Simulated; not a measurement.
**K2Te under changes of volume**

One of the cells (45.145 Å³/atom); the others are scaled copies at fixed shape and fractional positions:

```xyz
3
Lattice="0.0000 4.0760 4.0760 4.0760 0.0000 4.0760 4.0760 4.0760 0.0000" Properties=species:S:1:pos:R:3 pbc="T T T"
Te    0.0000    0.0000    0.0000
K     6.1140    6.1140    6.1140
K     2.0380    2.0380    2.0380
```

- Program: an electronic-structure code
- Functional: PBEsol
- Potentials or basis: built-in PAW
- Cutoff: 420 eV (not typed: the program's choice for these potentials)
- k mesh: 6 × 6 × 6
- Occupations: fermi-dirac, width 0.05 eV
- Spin: no spin polarisation

| volume (Å³/atom) | energy over the lowest point (meV/atom) | pressure (GPa) | gap on the mesh (eV) |
| --- | --- | --- | --- |
| 42.436 | 3.21 | 0.6 | 2.25 |
| 43.339 | 0.69 | 0.3 | 2.21 |
| 44.242 | 0.00 | 0.0 | 2.16 |
| 45.145 | ? | ? | ? |
| 46.048 | 3.33 | -0.5 | 2.07 |
| 46.951 | 7.02 | -0.8 | 2.03 |
| 47.854 | 11.88 | -1.0 | 1.99 |

Task: What does the run at 45.145 Å³/atom give?

Result: Energy over the lowest point 0.94 meV/atom; pressure -0.3 GPa; gap on the mesh 2.12 eV.

Worked out: A Birch-Murnaghan fit of order 3 (a polynomial in V^(-2/3)) to the other rows has its minimum at 44.16 Å³/atom with B0 = V·E''(V) = 14.3 GPa and B' = 4.5. It gives 0.94 meV/atom at 45.145 Å³/atom, against the run's 0.94, and -dE/dV = -0.3 GPa, against -0.3. A straight line through the other rows of the gap, of slope -2.19 eV per unit of ln V, gives 2.12 eV, against the run's 2.12.

Energies are extrapolated to zero smearing.

Caveats: spin-orbit coupling is left out, which moves the levels of the heavy elements; the PAW data sets come from PBE, with cores solved anew for the run's functional, which leaves a small shift of forces and pressure.

A mesh can miss the band edges.

Run times: 7 timed runs behind this (PBEsol single point; inputs of 3 atoms) took 2.5 to 3.4 s of wall time each (median 2.8 s), on 2 threads of Arm Neoverse N1. Launch command: `dft run input.yaml --threads 2 --pin off --max-ram 5632MiB --backend cpu --events-out ev --progress --plain --runs-dir out`. The hosts were shared, so the times are rough. The program was a development build.
